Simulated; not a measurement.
**What a change of settings does to a run on CaPd**

Structure from Materials Project entry mp-213 (possibly hypothetical), not relaxed further. The listed cell was then made from it by scaling, straining or moving an atom.

First run: DFT, PBEsol, all-electron LAPW, scalar-relativistic.

Command: `dft run input.yaml --threads 1 --pin off --max-ram 2048MiB --backend cpu --events-out ev --progress --plain --runs-dir out` The run took 23 s on 1 thread of Arm Neoverse V1 (shared host), peak memory 0.45 GiB.

```yaml
crystal:
  lattice:
    - [3.4702720944, 0.0, 0.0]
    - [0.0, 3.4702720944, 0.0]
    - [0.0, 0.0, 3.4702720944]
  atoms:
    - { symbol: Ca, position: [0.0, 0.0, 0.0] }
    - { symbol: Pd, position: [0.5, 0.5, 0.5] }
kpoints:
  mp_grid: { grid: [12, 12, 12] }
scf:
  occupations: { method: fermi_dirac, width: 0.05 }
hamiltonian:
  xc: pbesol
  pseudopotentials: { kind: all_electron, lapw: { basis_error: 0.00025 } }
output:
  forces: true
  stress: true
  eigenvalues: true
```

Result: converged; pressure -0.12 GPa; no gap on the k mesh; 10 SCF iterations.

Spin polarisation is left out, and whether a magnetic state lies lower isn't shown here.

A second input differs as follows:

```diff
@@ -8,7 +8,8 @@
     - { symbol: Pd, position: [0.5, 0.5, 0.5] }
 kpoints:
-  mp_grid: { grid: [12, 12, 12] }
+  mp_grid: { grid: [1, 1, 1] }
 scf:
   occupations: { method: fermi_dirac, width: 0.05 }
+  max_iter: 60
 hamiltonian:
   xc: pbesol
```

Q: What is wrong with it, and what does the program do?

A: The fault is one k-point for a small cell. The run converged; energy at zero smearing -3245.2 meV/atom from the first run; pressure -20.5 GPa; gap on the k mesh 4.98 eV (the mesh can miss the band edges); 10 SCF iterations. Such numbers aren't properties of the crystal. The log ends:
```
  Basis errors (estimates in eV, not in F): energy 8.8e-5 per atom: plane waves 8.0e-5 (4.3e-5 summed), levels above the bands 1.3e-46, relativity 5.3e-9, radial functions 7.3e-6, core shells 1.2e-7; eigenvalues (radial functions only) 1.8e-7; not estimated: angular momenta, meshes, grids; target (lapw.basis_error) 2.5e-4; muffin-tin radii Ca 1.411 Å, Pd 1.595 Å
--- Forces (eV/Å), atoms counted from 1 ---
  atom   1  Ca     0.00000000    -0.00000000     0.00000000
  atom   2  Pd    -0.00000000    -0.00000000     0.00000000
  max |Σ_I F_I| component: 4.38e-24 eV/Å
--- Stress (GPa, compression-positive) ---
      -20.458418       0.000000       0.000000
        0.000000     -20.458418       0.000000
        0.000000       0.000000     -20.458418
  P = ⅓ Tr σ = -20.4584 GPa (-204.584 kbar)
--- Band table (eV) ---
  k-point 0: bands = ["-314.4488", "-314.4488", "-314.4488", "-70.9004", "-36.6670", "-36.6670", "-36.6670", "-27.2765", "-8.2858", "-8.2858", "-8.2858", "7.6437", "9.4869", "9.4869", "11.0094", "11.0094", "11.0094", "15.9878", "15.9878", "18.8776", "18.8776"]
```
